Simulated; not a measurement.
CdSe: equation of state with PBEsol

The system is CdSe.

```
CELL_PARAMETERS angstrom
0.00000 2.87396 2.87396
2.87396 0.00000 2.87396
2.87396 2.87396 0.00000
ATOMIC_POSITIONS crystal
Cd 0.00000 0.00000 0.00000
Se 0.50000 0.50000 0.50000
```

Measurements of this composition are mostly on another form, of space group No. 186.

```yaml
Program: an electronic-structure code
Task: equation of state
Functional: PBEsol
Potentials_or_basis: PseudoDojo PBEsol stringent
Cutoff: 1633 eV
Density_cutoff: 6531 eV
k_mesh: 8 × 8 × 8
Occupations: fermi-dirac, width 0.05 eV
Spin: spin-orbit coupling, no magnetisation
```

- Equilibrium volume: 22.32 Å³/atom (rough: see the caveat)
- Bulk modulus: 70 GPa (rough)

Energy against volume, from the lowest point:
```
volume (Å³/atom)  energy (meV/atom)
          22.314               0.00
          22.788               2.11
          23.263               8.11
          23.738              17.60
          24.213              30.16
          24.687              45.44
          25.162              63.13
```

All runs of the series together: 9.8 min on 1 thread of Arm Neoverse V1 (shared host).

Caveat: the minimum lies near or beyond the end of the volumes run.
